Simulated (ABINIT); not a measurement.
The system is CrB2.

```
CELL_PARAMETERS angstrom
2.97000 0.00000 0.00000
-1.48500 2.57210 0.00000
0.00000 0.00000 3.07000
ATOMIC_POSITIONS crystal
Cr 0.00000 0.00000 0.00000
B 0.66667 0.33333 0.50000
B 0.33333 0.66667 0.50000
```

Base run:

| Item | Value |
| --- | --- |
| Program | ABINIT 10.8.3 (patched build) |
| Functional | LDA |
| Potentials or basis | JTH PAW PBE v2.0 |
| Cutoff | 626 eV |
| k mesh | 10 × 10 × 9 |
| Occupations | fermi-dirac, width 0.05 eV |
| Spin | collinear spin, ferromagnetic start |
| Starting moments | [3.0, 0.0, 0.0] μB |
| Hubbard terms | Cr d U = 2 eV |

Its results: band gap on the k mesh none (metal or under the smearing width); pressure -7.6 GPa; net moment 1.98 μB per cell; site moments Cr +2.00; B -0.05 μB.

The run is repeated on the same cell with these changes: hubbard terms from Cr d U = 2 eV to Cr d U = 0 eV. What comes out?

Band gap on the k mesh none (metal or under the smearing width); pressure -18.8 GPa; net moment 0.87 μB per cell; site moments Cr +0.83; B -0.01 μB.

Caveats: the PAW data sets were made with another functional, which shifts forces and pressure a little; a cell with one magnetic atom can't hold antiferromagnetic order, which such compounds often take; the U is typed as a test and isn't derived for this compound; the atomic spheres overlap.

Cost: of two timed runs behind this (LDA+U single point; inputs of 3 atoms), the shorter took 91 s of wall time and the longer 95 s, on one thread of Arm Neoverse V1. Launch command: `abinit run.abi > log 2>&1`. The hosts were shared with other jobs.
